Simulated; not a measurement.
# 17O NMR of the central transition in Al₂O₃

Cell: a computed structure from the Materials Project (it need not be an observed phase), taken as it stands.

Space group P2_1/c (No. 14); a = 3.1570, b = 12.0167, c = 5.2025 Å, β = 105.55°.

```
site  Wyckoff  site symmetry       x       y       z
 Al1       4e              1  0.5802  0.8342  0.1581
 Al2       4e              1  0.8189  0.5668  0.1781
  O9       4e              1  0.0183  0.8738  0.0061
 O10       4e              1  0.5964  0.6944  0.0057
 O11       4e              1  0.6731  0.9921  0.3099
```

One atom of each set is listed.

Method: Kohn–Sham DFT, r2SCAN, plane waves and PAW, scalar-relativistic, 500 eV cutoff, Γ-centred 8×2×5 k-points, Fermi–Dirac smearing 0.02 eV.

17O has I = 5/2 and Q = -25.58 mb (Pyykkö 2018); at 7.05 T its Larmor frequency is ν₀ = 40.7 MHz. Only the quadrupole interaction is simulated: positions count from each site's isotropic chemical shift, and shift anisotropy, dipolar and J coupling are left out, though they dominate static lines narrower than about 10 kHz.

(1) Simulate the second-order pattern (static powder, Gaussian broadening 0.9 kHz) of site O9 (3 Al at 1.80–1.83 Å; also 1 Al at 2.81 Å).

## Answers

(1) The calculation gives C_Q = 4.60 MHz and η = 0.18, so ν_Q = 0.690 MHz and the centre of gravity lies at -77.6 ppm (-3.16 kHz).

offset (kHz), height and a bar:
```
   -13.38          1 
   -12.47         22 ######
   -11.55         56 #################
   -10.64         65 ####################
    -9.72         77 #######################
    -8.81        100 ##############################
    -7.90         92 ############################
    -6.98         71 #####################
    -6.07         63 ###################
    -5.15         58 #################
    -4.24         55 ################
    -3.32         53 ################
    -2.41         52 ###############
    -1.49         51 ###############
    -0.58         50 ###############
     0.34         43 #############
     1.25         42 #############
     2.16         46 ##############
     3.08         52 ################
     3.99         66 ####################
     4.91         96 #############################
     5.82         75 ######################
     6.74         23 #######
     7.65          1
```

At O9 V_zz stands upright on the plane through its three neighbours (within 7°).

A run of the calculation behind this (20 atoms in its input) took 92 s of wall time on one thread of Arm Neoverse V2. Command: `dft run input.yaml --threads 1 --pin off --max-ram 2560MiB --backend cpu --events-out ev --progress --plain --runs-dir out`. The host was shared with other jobs. The program was a development build.
